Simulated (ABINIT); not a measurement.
The system is TiPd.

```xyz
2
Lattice="3.1800 0.0000 0.0000 0.0000 3.1800 0.0000 0.0000 0.0000 3.1800" Properties=species:S:1:pos:R:3 pbc="T T T"
Pd    0.0000    0.0000    0.0000
Ti    1.5900    1.5900    1.5900
```

Base run:

| Property | Result |
| --- | --- |
| Program | ABINIT 10.8.3 (patched build) |
| Functional | PBEsol |
| Potentials or basis | PseudoDojo NC SR PBEsol v0.4.1 standard |
| Cutoff | 1143 eV |
| k mesh | 8 × 8 × 8 |
| Occupations | fermi-dirac, width 0.05 eV |
| Spin | no spin polarisation |

Its results: band gap on the k mesh none (metal or under the smearing width); pressure -6.9 GPa.

Task: The run is repeated on the same cell with these changes: functional from PBEsol to LDA; potentials or basis from PseudoDojo NC SR PBEsol v0.4.1 standard to PseudoDojo NC SR LDA v0.4 stringent. What comes out?

Result: Band gap on the k mesh none (metal or under the smearing width); pressure -11.6 GPa.

Not every run made on this cell is shown here.

Wall time of the runs with 2 atoms in the input: PBEsol band structure, 1.9 min; LDA band structure, 2.1 min. They ran on one thread of Arm Neoverse V1. Launch command: `abinit run.abi > log 2>&1`. This isn't a like-for-like benchmark. The hosts were shared, so the times are rough.
